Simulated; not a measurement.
## CaF2: ideal shear of a crystal plane

The calculation used DFT r2SCAN, scalar-relativistic, plane waves, PAW. Cutoff 500 eV, Γ-centred 7×7×3 k-points, Gaussian smearing of 0.05 eV. No spin polarisation. Energies are free energies at this smearing, counted from the undisturbed cell; pressure is positive in compression.

The starting cell (as given, not relaxed at this level; it stands at -1.1 GPa):

```yaml
crystal:
  lattice:
    - [2.73125, -2.73125, 0.00000]
    - [2.73125, 0.00000, -2.73125]
    - [5.46250, 5.46250, 5.46250]
  atoms:
    - { symbol: Ca, position: [0.66667, 0.66667, 0.16668] }
    - { symbol: Ca, position: [0.00000, 0.00000, 0.83335] }
    - { symbol: Ca, position: [0.33333, 0.33333, 0.50002] }
    - { symbol: F, position: [0.66667, 0.66667, 0.41668] }
    - { symbol: F, position: [0.00000, 0.00000, 0.08335] }
    - { symbol: F, position: [0.33333, 0.33333, 0.75002] }
    - { symbol: F, position: [0.66667, 0.66667, 0.91668] }
    - { symbol: F, position: [0.00000, 0.00000, 0.58335] }
    - { symbol: F, position: [0.33333, 0.33333, 0.25002] }
```

The cut lies on the cell's a–b face, a (1 1 1) plane (indices in the standard cell, whose axes needn't be the Cartesian ones shown) of area 12.92 Å², between layers 1.58 Å apart. Vector c is tilted by f times 1·a + 1·b (length 6.690 Å) with the atoms' Cartesian places fixed: one unrelaxed fault a cell. The traction is dγ/du, the slope of γ against the slip u in Å.

```
     f  γ (mJ/m²) traction (GPa)
0.0000          0             0.0
0.0833        289             9.3
0.1667        880            10.3
0.2500       1297             4.1
0.3333       1377             0.0
0.4167       1518             7.8
0.5000       2593            33.7
0.5833       5227            54.0
0.6667       7104             0.0
0.7500       5133           -58.6
0.8333       2065           -43.9
0.9167        420           -16.6
```

Problem. Read off the first barrier and the stress needed to climb it, and compare with Frenkel's sinusoid.

Solution. Among the sampled points the traction first falls to zero at f = 0.333, a slip of 2.23 Å, with γ ≈ 1377 mJ/m², which stands in for the unstable fault energy γ_us, and the steepest sampled slope before it is 10.3 GPa. A sinusoid γ = γ_us sin²(πu/λ) with its maximum there has λ = 4.46 Å and a largest slope πγ_us/λ = 9.7 GPa (1 mJ/m² per Å = 0.01 GPa).

Problem. Is there a metastable fault on this line?

Solution. At f = 0.333 the energy is stationary and rises again beyond: a shelf, or a maximum and a very shallow minimum close together, which these points barely resolve. The traction is larger one step after this point than one step before it, which favours a shallow minimum here. Further slip along the line climbs to 7104 mJ/m², so from there another slip direction is likely easier.

The cut is rigid; relaxing the faces lowers these energies and usually the stresses. The start isn't at rest at this level: it stands under -1.1 GPa with forces up to 0.00 eV/Å, so these aren't the figures of the relaxed crystal.

Cost: 12 runs of about 4.3 core-minutes in all, on Oxide Virtual Turin-like Processor (Zen 5) (shared hosts).